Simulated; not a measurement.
Runs of the program on Zn. The structure is cubic, space group Fm-3m (No. 225). The conventional cell has a = 3.930 Å, b = 3.930 Å, c = 3.930 Å, α = 90.00°, β = 90.00°, γ = 90.00°. Around Zn (site symmetry m-3m) lie 12 Zn at 2.78 Å. This isn't the form of Zn at room conditions, which is hcp.

```tsv
task	level	potentials or basis	spin	cell	k mesh	cutoff (eV)	smearing	basis error allowed	gap on the mesh (eV)	pressure (GPa)
band structure	LDA	all-electron LAPW, inner shells corrected to Dirac's equation	off	as given	12 × 12 × 12	221	cold 0.1 eV	0.002 eV/atom	-	-8.6
electron localisation function	PBEsol	all-electron PAW datasets made for the crystal	off	cell strained at random at fixed volume	12 × 12 × 12	240	gaussian 0.1 eV	-	none	-5.1
band structure	r2SCAN-PBE	all-electron LAPW, inner shells corrected to Dirac's equation	off	volume scaled by 1.25	12 × 12 × 12	184	gaussian 0.05 eV	0.002 eV/atom	-	(a)
single point	LDA	all-electron LAPW, scalar-relativistic	non-collinear, ferromagnetic start	volume scaled by 0.8	9 × 9 × 9	310	fermi-dirac 0.01 eV	0.0005 eV/atom	none	15.1
```

Task: Fill in the values left out.

Result: (a) -13.1.

Caveats: the k mesh is thin for a metal, which can move the energy by tens of meV per atom (some runs); the starting moments weren't kept (some runs).

A gap of «none» marks a metal or a gap under the smearing width.

The runs don't all hold the same shells in valence.

Runs at the PBE level aren't shown here.

Run times: 4 timed runs behind this took 3.2 to 17 s of wall time each, on one thread of Intel Xeon 6975P-C (Granite Rapids). For example: r2SCAN-PBE band structure, 3.2 s; LDA band structure, 3.3 s; LDA single point, 15 s. The times give a sense of scale, and aren't a controlled comparison. The hosts were shared, so the times are rough. The program was a development build.
